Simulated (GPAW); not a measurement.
Runs of GPAW 26.7.0 on CdI2. It takes space group P-3m1 (No. 164, trigonal). The conventional cell has a = 4.244 Å, b = 4.244 Å, c = 6.859 Å, α = 90.00°, β = 90.00°, γ = 120.00°. Around I (site symmetry 3m) lie 3 Cd at 2.99 Å. Around Cd (site symmetry -3m) lie 6 I at 2.99 Å. 

```tsv
task	level	potentials or basis	k mesh	smearing	response ecut	maxiter	response k mesh	response bands	kernels	mesh quality	gap on the mesh (eV)	pressure (GPa)	largest force (eV/Å)
dielectric tensor	LDA	the program's PAW data sets (release 1.2.1) made for this functional, pw	6 × 6 × 3	fermi-dirac 0.001 eV	80 eV	150	14 × 14 × 8	43	["RPA", "LR0.1", "LR0.2"]	not flagged	2.25	-	-
single point	LDA	the program's PAW data sets (release 1.2.1) made for this functional, pw	6 × 6 × 3	fermi-dirac 0.05 eV	-	120	-	-	-	not flagged	2.25	-2.2	0.23
single point	PBE	GPAW PAW data sets (gpaw-data 1.2.1), pw	6 × 6 × 3	fermi-dirac 0.05 eV	-	120	-	-	-	not flagged	2.43	(a)	0.12
dielectric tensor	PBE	GPAW PAW data sets (gpaw-data 1.2.1), pw	6 × 6 × 3	fermi-dirac 0.001 eV	80 eV	150	14 × 14 × 8	43	["RPA", "Bootstrap", "ALDA_X"]	not flagged	2.43	-	-
```

Alike in all rows: no spin polarisation; cell as given; cutoff (eV) 450.

Estimate the missing entries.

(a) 1.5.

Caveats: spin-orbit coupling is left out, which moves the levels of the heavy elements; the long-wavelength limit can be off by several per cent where d states take part (some runs); the cutoff is short for stress and forces, so pressures can be off by a GPa or more (some runs); an odd mesh through Γ misses points on the zone boundary, where band edges often lie (some runs); this functional lacks dispersion, which binds the layers, so the pressure and a relaxed spacing across them are unreliable (some runs).

A k mesh can miss the band edges, and the runs leave out spin-orbit coupling on Cd, I.

Run times: 4 timed runs behind this (inputs of 3 atoms) took 16 s to 16 min of wall time each, on one thread of various Arm Neoverse and Intel Xeon processors. For example: LDA single point, 16 s; PBE single point, 19 s. Each time covers all that its run computed. The hosts were shared with other jobs.
